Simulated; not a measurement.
VIr, space group P4/mmm: an equation of state with a fit, run with the Python package of the program (0.2.0).

`eos.py`
```python
# -*- coding: utf-8 -*-
"""Energy against volume for VIr, with a fit."""

import warnings

import dft as az
import numpy as np
from scipy.optimize import curve_fit

VECTORS = np.array([
    [2.76973726, 0.0, 0.0],
    [0.0, 2.76973726, 0.0],
    [0.0, 0.0, 3.651],
])
SITES = [
    ("V", [0.5, 0.5, 0.5], 1.5),
    ("Ir", [0.0, 0.0, 0.0], 0.0),
]


def on_lattice(cell):
    crystal = az.Crystal(lattice=az.Lattice.of(cell))
    for symbol, position, moment in SITES:
        crystal = crystal.atom(symbol, position, moment=moment or None)
    return crystal

def vinet(v, e0, v0, b0, b1):
    eta = (v / v0) ** (1 / 3)
    return e0 + 2 * b0 * v0 / (b1 - 1) ** 2 * (2 - (5 + 3 * b1 * (eta - 1) - 3 * eta) * np.exp(-1.5 * (b1 - 1) * (eta - 1)))

warnings.simplefilter("ignore", az.DeckWarning)

# scale the volume, keep shape and fractions
volumes, energies, pressures = [], [], []
for scale in np.linspace(0.94, 1.06, 7):
    cell = VECTORS * scale ** (1 / 3)
    job = (
        on_lattice(cell).calculation()
        .occupations("fermi_dirac", width=0.1)  # the run then minimises F = E - TS
        .spin(az.SpinTreatment.COLLINEAR)  # two spin channels
        .functional("PBEsol")
        .basis(500)  # plane waves up to this kinetic energy
        .kpoints(10, 10, 8)
        .stress()
    )
    summary = job.run(threads=1).report
    volumes.append(abs(np.linalg.det(cell)) / len(SITES))
    energies.append(summary["free_energy_ev"] / len(SITES))
    pressures.append(np.trace(summary["stress_gpa"]) / 3)
    print(f"V = {volumes[-1]:8.4f} A^3/atom  F = {energies[-1]:.5f} eV/atom  P = {pressures[-1]:8.3f} GPa")

guess = (min(energies), volumes[int(np.argmin(energies))], 0.5, 4.5)
(e0, v0, b0, b1), _ = curve_fit(vinet, np.array(volumes), np.array(energies), p0=guess, maxfev=20000)
print(f"Vinet fit: V0 = {v0:.4f} A^3/atom, B0 = {160.21766 * b0:.1f} GPa, B1 = {b1:.2f}")
print("largest residual", round(1000 * float(np.abs(vinet(np.array(volumes), e0, v0, b0, b1) - energies).max()), 3), "meV/atom")
```

Its results, one of them left out:

| V (Å³/atom) | F less the lowest row shown (meV/atom) |
| --- | --- |
| 13.164 | ? |
| 13.444 | 0.00 |
| 13.724 | 4.78 |
| 14.004 | 19.30 |
| 14.284 | 42.50 |
| 14.564 | 73.41 |
| 14.844 | 111.18 |

What is the missing energy at 13.164 Å³ an atom?

A third-order Birch-Murnaghan fit, E = E0 + (9 V0 B0 / 16) [(t - 1)³ B' + (t - 1)² (6 - 4t)] with t = (V0/V)^(2/3), through the 6 rows shown gives V0 = 13.457 Å³, B0 = 299.4 GPa, B' = 4.65 and E0 = -0.01 meV. At V = 13.164 Å³, t = 1.01477, and the fit extrapolates to 6.19 meV. The run gave 6.17 meV, a miss of 0.02 meV.

Notes:
- The SCF didn't keep the moments it started from (some shrank, vanished or turned); what is printed is the state reached.
- Shape and fractional positions are held along the curve, so the bulk modulus is an upper value where they are free to relax.
- For a metal this k-point mesh is coarse: on a finer one energies can move by several to tens of meV an atom and pressures by half a GPa or more, differences at one mesh by less.
- Pressure is positive in compression.
- Spin-orbit coupling, which matters for elements this heavy, is left out.
- At these settings the cell as given stands under about -11 GPa, so it isn't at this functional's equilibrium volume.
- The starting cell is as deposited in a crystallographic database; the results hold for this polymorph, which needn't be the stable one.
- The script silences the warnings on its input, which a real study should read.
- Wall time of the script: 23 s on 1 thread of AMD EPYC 9R45 96-Core Processor (Zen 5) (shared host), peak memory 0.58 GiB.
